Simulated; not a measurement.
# One structure, 3 elements: Na2S, Na2Se, Na2Te

Plane-wave DFT with scalar-relativistic PAW potentials, cutoff 420 eV, Γ-centred meshes chosen by cell and gap, Gaussian smearing with energies taken to zero width. Every cell was relaxed (cell and atoms) in a run of its own, within the symmetry of its start. Functional: PBE.

All members share space group Fm-3m and the same sites; only the element on one set of sites changes (S, Se, Te). Members needn't be the stable form of their composition. Energies over the elements, where given, are against the elements' standard states in the same functional (H₂, N₂, O₂ and halogens uncorrected, Hg as a solid). The first member:

Space group Fm-3m (No. 225). a = 6.567 Å, b = 6.567 Å, c = 6.567 Å, α = 90.00°, β = 90.00°, γ = 90.00°
```csv
atom,site,symmetry,x,y,z
Na,8c,-43m,0.2500,0.7500,0.7500
S,4a,m-3m,0.0000,0.0000,0.0000
```

Problem. How do size, gap and binding change down the group?

Solution.
| compound | V (Å³/atom) | a (Å) | gap on mesh (eV) | energy over elements (eV/atom) |
| --- | --- | --- | --- | --- |
| Na2S | 23.60 | 6.567 | 2.45 | -1.084 |
| Na2Se | 26.75 | 6.847 | 2.02 | -1.073 |
| Na2Te | 32.84 | 7.332 | 2.03 | -0.940 |

Over the series the volume grows at each step down the group; the gap has no steady trend; binding against the elements weakens. Less electronegative, larger anions gain less from charge transfer and lattice energy, in line with the weaker binding.

Spin-orbit coupling is left out, which matters for the bands of heavy elements.

Time and hardware: 7 timed runs behind this took 2.2 to 25 s of wall time each (median 9 s), on 1 to 10 threads of various Arm Neoverse and Intel Xeon processors (where recorded). Launch command of the longest: `dft run input.yaml --threads 10 --pin off --max-ram 40960MiB --backend cpu --events-out ev --progress --plain --runs-dir out`. Some hosts were shared with other jobs. The program was a development build.
